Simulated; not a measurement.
How the functional moves the response of ZnF₂ (P4_2/mnm) (PBEsol, LDA and r²SCAN)

```
CELL_PARAMETERS angstrom
4.71720 0.00000 0.00000
0.00000 4.71720 0.00000
0.00000 0.00000 3.12862
ATOMIC_POSITIONS crystal
Zn 0.00000 0.00000 0.00000
Zn 0.50000 0.50000 0.50000
F 0.30384 0.30384 0.00000
F 0.19616 0.80384 0.50000
F 0.69616 0.69616 0.00000
F 0.80384 0.19616 0.50000
```

This cell (11.60 Å³ an atom) was relaxed by PAW under PBEsol, and each functional gets its own cell relaxed so. Quantity: elastic moduli (Hill averages, relaxed ions; θ_D from sound speeds over directions).

Runs: (1) PBEsol, all-electron LAPW, scalar-relativistic; k mesh 4×4×6, strains of ±0.008, fixed occupations, basis error target 1 meV/atom. (2) LDA, all-electron LAPW, scalar-relativistic; k mesh 4×4×6, strains of ±0.005, fixed occupations, basis error target 1 meV/atom. (3) r²SCAN, all-electron LAPW, scalar-relativistic; k mesh 4×4×6, strains of ±0.005, fixed occupations, basis error target 1 meV/atom.

Under PBEsol: B = 110 GPa, G = 35.8 GPa, C11 = 124 GPa, C33 = 197 GPa, C44 = 34.7 GPa, ν = 0.353, θ_D = 388 K.

Problem. Which way does LDA move the volume, and by how much?

Solution. a = 4.631, c = 3.088 Å, 11.04 Å³ an atom: 4.9 % smaller.

Problem. What does LDA give for these quantities?

Solution. 

| quantity | PBEsol | LDA | change |
| --- | --- | --- | --- |
| B | 110 GPa | 129 GPa | +18 % |
| G | 35.8 GPa | 36.2 GPa | under 1 % |
| C11 | 124 GPa | 141 GPa | +13 % |
| C33 | 197 GPa | 222 GPa | +13 % |
| C44 | 34.7 GPa | 37.6 GPa | +8 % |
| ν | 0.353 | 0.372 | +5 % |
| θ_D | 388 K | 386 K | under 1 % |

Problem. Which way does r²SCAN move the volume, and by how much?

Solution. a = 4.703, c = 3.127 Å, 11.53 Å³ an atom: 0.6 % smaller.

Problem. What does r²SCAN give for these quantities?

Solution. 

```csv
quantity,PBEsol,r²SCAN,change
B,110 GPa,117 GPa,+7 %
G,35.8 GPa,38.1 GPa,+6 %
C11,124 GPa,134 GPa,+8 %
C33,197 GPa,206 GPa,+4 %
C44,34.7 GPa,38.1 GPa,+10 %
ν,0.353,0.354,under 1 %
θ_D,388 K,400 K,+3 %
```

Wall-clock times with 6 atoms in the input: LDA elastic-constant run, 6.6 min on 2 threads of Intel Xeon 6975P-C (Granite Rapids); r2SCAN elastic-constant run, 13 min on 2 threads of Intel Xeon 6975P-C (Granite Rapids); PBEsol elastic-constant run, 18 min on 2 threads of Arm Neoverse V1. Launch command: `dft run input.yaml --threads 2 --pin off --max-ram 6144MiB --backend cpu --events-out ev --progress --plain --runs-dir out`. The times give a sense of scale, and aren't a controlled comparison. The hosts were shared with other jobs. The program was a development build.
